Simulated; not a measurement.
**SiGe: computed properties**

The calculation used an electronic-structure code, DFT PBE, scalar-relativistic, plane waves, PAW.

Settings: cutoff 420 eV, Γ-centred mesh 8×8×8 on the computed 2-atom cell, Gaussian smearing of 0.02 eV; no spin polarisation.

The structure is relaxed at this level of theory with its symmetry kept. Whether it is the stable form of this composition wasn't checked.

The structure is cubic, space group F-43m (No. 216). The conventional cell has a = 5.598 Å, b = 5.598 Å, c = 5.598 Å, α = 90.00°, β = 90.00°, γ = 90.00°. Si (site symmetry -43m) has 4 Ge at 2.42 Å as nearest neighbours. Around Ge (site symmetry -43m) lie 4 Si at 2.42 Å.

| Property | Result |
| --- | --- |
| Volume per atom | 148.0 bohr³ |
| Formation energy from the elements' standard states (uncorrected) | +0.027 eV/atom |
| Kohn–Sham band gap | 0.61 eV, indirect from Γ to (0.000, 0.419, 0.419) |
| Löwdin character of the top 1 eV of the valence band | Ge 4p 50 %, Si 3p 47 % |
| Löwdin character of the lowest 1 eV of the conduction band | Si 3p 35 %, Ge 4p 24 %, Ge 4s 17 %, Si 3s 15 %, unprojected 11 % |
| Electron masses at the edge by Cartesian direction of the standard setting (m_e; degenerate bands sorted by energy; no spin-orbit coupling) | x: 1.2; y: 0.20; z: 0.20 |
| Hole masses at the edge by Cartesian direction of the standard setting (m_e; degenerate bands sorted by energy; no spin-orbit coupling) | x: 0.25, 0.25, 0.070; y: 0.25, 0.25, 0.070; z: 0.25, 0.25, 0.070 |
| Bulk modulus | 74 GPa |
| Its pressure derivative | 4.5 |
| Electronic dielectric constant xx, yy, zz of the standard setting (independent particles) | 15.7, 15.7, 15.7 |
| Bader charges (e) | Si (1 in the cell) 0.23, Ge (1 in the cell) -0.23 |

Timing: 14 of the runs behind this (inputs of 2 atoms) took 1.4 to 29 s of wall time each (median 2.1 s), on one thread of Arm Neoverse V1 (where recorded). For example: PBE single point (8 runs), 1.7 to 29 s each; PBE cell relaxation, 10 s. Launch command of the longest: `dft run input.yaml --threads 1 --pin off --max-ram 2560MiB --backend cpu --events-out ev --progress --plain --runs-dir out`. The times give a sense of scale, and aren't a controlled comparison. Some hosts were shared, and the program was a development build.
